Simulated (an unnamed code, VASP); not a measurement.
## Two plane-wave programs on CO2

The input INCAR:

```
  PREC = Accurate
  ENCUT = 600
  EDIFF = 1E-7
  ISMEAR = 0
  SIGMA = 0.1
  LREAL = False
  LASPH = True
  NELM = 100
  ALGO = Normal
  ISIF = 3
  LWAVE = False
  LCHARG = False
  GGA = PE
  IBRION = 2
  NSW = 100
  EDIFFG = -0.05
```

Contents of KPOINTS:

```
Automatic mesh
0
Gamma
  8 8 8
```

Contents of POSCAR:

```
CO2
1.0
   -1.7759000000      1.7759000000      2.9592000000
    1.7759000000     -1.7759000000      2.9592000000
    1.7759000000      1.7759000000     -2.9592000000
C O
2 4
Direct
    0.0000000000      0.0000000000      0.0000000000
    0.7500000000      0.2500000000      0.5000000000
    0.3750000000      0.3390000000      0.4640000000
    0.6610000000      0.1250000000      0.0360000000
    0.8750000000      0.9110000000      0.5360000000
    0.0890000000      0.6250000000      0.9640000000
```

Input for the unnamed code:

```yaml
crystal:
  lattice:
    - [-1.7759, 1.7759, 2.9592]
    - [1.7759, -1.7759, 2.9592]
    - [1.7759, 1.7759, -2.9592]
  atoms:
    - { symbol: C, position: [0.0, 0.0, 0.0] }
    - { symbol: C, position: [0.75, 0.25, 0.5] }
    - { symbol: O, position: [0.375, 0.339, 0.464] }
    - { symbol: O, position: [0.661, 0.125, 0.036] }
    - { symbol: O, position: [0.875, 0.911, 0.536] }
    - { symbol: O, position: [0.089, 0.625, 0.964] }
basis:
  ecutwfc: 420
kpoints:
  mp_grid: { grid: [8, 8, 8] }
hamiltonian:
  xc: pbe
scf:
  occupations: { method: gaussian, width: 0.1 }
output:
  forces: true
  stress: true
  eigenvalues: true
relax:
  adjacent_minimum: "off"
  f_tol: 0.05
  max_steps: 80
  cell: { stress_tol: 0.5 }
```

Alike in both runs: task relaxation of cell and atoms; functional PBE; k mesh 8 × 8 × 8; occupations gaussian, width 0.1 eV; no spin polarisation.

```csv
,VASP,unnamed code
version,VASP 6.6.1,unnamed code
potentials or method,"VASP PAW PBE potentials, release 64 (C, O)","scalar-relativistic, plane waves, PAW"
plane-wave cutoff (eV),600,420
valence electrons in the cell,32,32
```

|  | VASP | unnamed code | unnamed code less VASP |
| --- | --- | --- | --- |
| gap on the k mesh at the Fermi level, each at its own relaxed structure (eV) | 7.60 | 7.72 | +0.114 |
| relaxed volume (Å³/atom) | 7.91 | 7.82 | -0.088 |
| relaxed cell length with the largest relative difference (Å) | 4.107 | 4.101 | -0.0063 |
| energy change over the relaxation (meV/atom) | -226 | -223 | +3.1 |

Caveats: the volume moved by over 15 % (VASP); the volume moved by +27 % from the deposited cell, more than functionals usually miss. PBE usually gives volumes a little too large and moduli too small. Zero-point motion and thermal expansion aren't in these numbers.

Run times:

- unnamed code: 27 s of wall time on 2 threads of an AMD EPYC 7R43 (Zen 3), started by `dft run input.yaml --threads 2 --pin off --max-ram 5120MiB --backend cpu --events-out ev --progress --plain --runs-dir out`.

Each run was timed once on a shared host, so it is rough. The unnamed code's time covers its whole relaxation, of 10 steps. The unnamed code was a development build.
